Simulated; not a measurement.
Crystal: GdSi2Ru2.

```
Gd Ru Si
1.0
    -2.08809    2.08809    4.80359
     2.08809   -2.08809    4.80359
     2.08809    2.08809   -4.80359
Gd Ru Si
1 2 2
Direct
  0.00000 0.00000 0.00000
  0.75000 0.25000 0.50000
  0.25000 0.75000 0.50000
  0.63350 0.63350 0.00000
  0.36650 0.36650 0.00000
```

The cell is a database's computed one.

Base run:

- Program: an electronic-structure code
- Functional: PBEsol
- Potentials or basis: built-in PAW
- Cutoff: 420 eV (not typed: the program's choice for these potentials)
- k mesh: 9 × 9 × 9
- Occupations: fermi-dirac, width 0.05 eV
- Spin: collinear spin, random start
- Starting moments: [5.3, -0.75, -0.76, 0.0, 0.0] μB

Its results: band gap on the k mesh none (metal or under the smearing width); pressure -3.1 GPa; largest force 0.034 eV/Å.

Q: The run is repeated on the same cell with these changes: spin from collinear spin, random start to no spin polarisation. What comes out?

A: Band gap on the k mesh none (metal or under the smearing width); pressure -3.7 GPa; largest force 0.084 eV/Å.

Caveats: without U or exact exchange the f levels are misplaced, which can close gaps and shift moments and volumes; the PAW data sets come from PBE, with cores solved anew for the run's functional, which leaves a small shift of forces and pressure; spin-orbit coupling is left out, which moves the levels of the heavy elements (some runs).

Timing: of two timed runs behind this (PBEsol single point; inputs of 5 atoms), the shorter needed 39 s of wall time and the longer 82 s, on one thread of Intel Xeon at 2.3 GHz. Launch command: `dft run input.yaml --threads 1 --pin off --max-ram 3584MiB --backend cpu --events-out ev --progress --plain --runs-dir out`. The hosts were shared, and the program was a development build.
